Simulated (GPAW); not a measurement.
EuZn in GPAW: convergence with smearing width (eV)

Input of the first run (smearing width (eV) 0.5); the others differ in this setting and in those tied to it:

run.py

```python
from ase.dft.bandgap import bandgap
from ase.io import read, write
from ase.units import GPa
from gpaw import GPAW, PW

atoms = read('EuZn.xyz')
atoms.set_initial_magnetic_moments([7.0, 0.0])

calc = GPAW(mode=PW(800),
            xc='MGGA_X_R2SCAN+MGGA_C_R2SCAN',
            kpts={'size': (5, 5, 5), 'gamma': True},
            occupations={'name': 'methfessel-paxton', 'width': 0.5},
            nbands=29,
            convergence={'density': 1e-05, 'energy': 1e-05},
            maxiter=100,
            txt='gpaw.txt')
atoms.calc = calc
energy = atoms.get_potential_energy()
forces = atoms.get_forces()
stress = atoms.get_stress()
calc.write('gs.gpw')
write('result.traj', atoms)
print(f'Energy: {energy:.6f} eV')
print('Forces (eV/A):')
print(forces.round(4))
print('Stress (GPa):', (stress / GPa).round(3))
print('Moments:', calc.get_magnetic_moments().round(3))
print('Fermi level:', round(calc.get_fermi_level(), 4), 'eV')
print(f'Gap: {bandgap(calc)[0]:.4f} eV, direct: {bandgap(calc, direct=True)[0]:.4f} eV')
```

File EuZn.xyz:

```xyz
2
Lattice="3.8080000000 0.0000000000 0.0000000000 0.0000000000 3.8080000000 0.0000000000 0.0000000000 0.0000000000 3.8080000000" Properties=species:S:1:pos:R:3 pbc="T T T"
Eu     0.0000000000      0.0000000000      0.0000000000
Zn     1.9040000000      1.9040000000      1.9040000000
```

Potentials or basis: GPAW PAW data sets (gpaw-data 1.2.1), pw.

Launch:

```sh
$ OMP_NUM_THREADS=1 python run.py
```

Hardware: 1 thread of Arm Neoverse V1 (shared host).

The values tried are 0.5, 0.3, 0.2, 0.15, 0.1, 0.05, 0.025, 0.01, loosest first. From which on does the energy stay within 1 meV/atom of the tightest run that finished?

From 0.05 on.

| smearing width (eV) | energy less the tightest run, at zero smearing (meV/atom) | pressure (GPa) | largest site moment (μB) | SCF cycles | CPU time (s) | peak memory (GiB) |
| --- | --- | --- | --- | --- | --- | --- |
| 0.5 | 5.54 | -1.91 | 6.62 | 17 | 130 | 1.1 |
| 0.3 | 1.33 | -1.92 | 6.64 | 17 | 120 | 1.1 |
| 0.2 | -1.57 | -1.95 | 6.64 | 17 | 120 | 1.1 |
| 0.15 | -1.74 | -1.95 | 6.64 | 18 | 120 | 1.1 |
| 0.1 | -1.11 | -1.94 | 6.64 | 18 | 130 | 1.1 |
| 0.05 | -0.44 | -1.96 | 6.64 | 20 | 140 | 1.1 |
| 0.025 | -0.18 | -1.99 | 6.63 | 30 | 210 | 1.1 |
| 0.01 | 0.00 | -2.00 | 6.63 | 54 | 380 | 1.1 |

Against the tightest run, the pressure stays within 0.1 GPa from 0.5 on; the largest site moment stays within 0.02 μB from 0.5 on. Narrower smearing needs a denser k mesh, so at a fixed mesh the narrowest width isn't the most accurate. The tightest run that finished is the yardstick and may itself not be fully converged.

Caveat, for the tightest run too: one-centre terms of the f shell are cut off; the PAW data sets were made with another functional, which shifts forces and pressure a little; spin-orbit coupling is left out, which moves the levels of the heavy elements; without U or exact exchange the f levels are misplaced, which can shift volumes. The state reached can hang on the start; a lower one may exist.
